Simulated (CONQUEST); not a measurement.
# LiB under changes of volume

One of the cells (10.775 Å³/atom); the others are scaled copies at fixed shape and fractional positions:

```
B Li
1.0
     3.09538    0.00000    0.00000
     0.00000    4.00970    0.00000
     0.00000    0.00000    6.94501
B Li
4 4
Direct
  0.75000 0.00000 0.00000
  0.75000 0.50000 0.50000
  0.25000 0.00000 0.00000
  0.25000 0.50000 0.50000
  0.75000 0.00000 0.66667
  0.75000 0.50000 0.16667
  0.25000 0.00000 0.33333
  0.25000 0.50000 0.83333
```

The cell comes from a database or a generator and needn't be the stable form of this composition.

| Quantity | Value |
| --- | --- |
| Program | CONQUEST 1.3 |
| Functional | PBE |
| Potentials or basis | PseudoDojo NC PBE, DZP, grid of 32 × 40 × 72 points |
| k mesh | 9 × 7 × 4 |
| Occupations | fermi-dirac, width 0.05 eV |
| Spin | no spin polarisation |

| volume (Å³/atom) | energy over the lowest point (meV/atom) | pressure (GPa) | largest force (eV/Å) |
| --- | --- | --- | --- |
| 10.128 | 26.12 | 8.8 | 0.005 |
| 10.344 | 15.68 | 6.7 | 0.005 |
| 10.559 | ? | ? | ? |
| 10.775 | 3.17 | 2.7 | 0.004 |
| 10.990 | 0.57 | 1.2 | 0.004 |
| 11.206 | 0.00 | -0.3 | 0.004 |
| 11.421 | 1.41 | -1.7 | 0.004 |

What does the run at 10.559 Å³/atom give?

Energy over the lowest point 8.10 meV/atom; pressure 4.7 GPa; largest force 0.003 eV/Å.

Worked out: A Birch-Murnaghan fit of order 3 (a polynomial in V^(-2/3)) to the other rows has its minimum at 11.15 Å³/atom with B0 = V·E''(V) = 75 GPa and B' = 4.2 at fixed shape and positions, which overstates the stiffness. It gives 8.15 meV/atom at 10.559 Å³/atom, against the run's 8.10, and -dE/dV = 4.6 GPa, against 4.7.

Energies are extrapolated to zero smearing.

Caveats: the basis of atomic orbitals isn't converged, which shifts pressures, moduli and gaps.

Run times: 7 timed runs behind this (PBE equation of state) took 1.7 to 2 min of wall time each (median 1.8 min), on one thread of Intel Xeon Platinum 8581C (Emerald Rapids). Launch command: `OMP_NUM_THREADS=1 Conquest`. The hosts were shared with other jobs, which can slow a run.
